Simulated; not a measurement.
## Two states of ZrIr

```
Zr Ir
1.0
     3.29182    0.00000    0.00000
     0.00000    6.58365    0.00000
     0.00000    0.00000    3.29182
Zr Ir
2 2
Direct
  0.50000 0.25000 0.50000
  0.50000 0.75000 0.50000
  0.00000 0.00000 0.00000
  0.00000 0.50000 0.00000
```

Single point with r2SCAN, with U_eff = 1.27 eV on Ir d (atomic projectors). Cutoff 500 eV, PAW datasets, 7×4×7 Γ-centred k mesh, cold filling (width 0.1422 eV).

State A: Ir3 down, Ir4 down (collinear spin). State B: Ir3 up, Ir4 down (collinear spin).

Task: Compare the two self-consistent states.

Result: State A is lower by 3.4 meV an atom at zero smearing; in free energy at this smearing B lies +4.7 meV an atom from A. So small a gap isn't resolved on this mesh where a state is a metal.

```
state  free energy (meV/atom)  largest moment in a small sphere (μB)  net moment (μB/cell)  gap on mesh (eV)  pressure (GPa)  largest force (eV/Å)
    A                     0.0                                   0.41                  0.93             metal            -0.2                  0.00
    B                     4.7                                   0.37                  0.00             metal             0.1                  0.00
```

Origin: a database entry at a rescaled volume.

Timing: two timed runs behind this (inputs of 4 atoms) took 87 s of wall time each, on one thread (processor not recorded). The program was a development build.
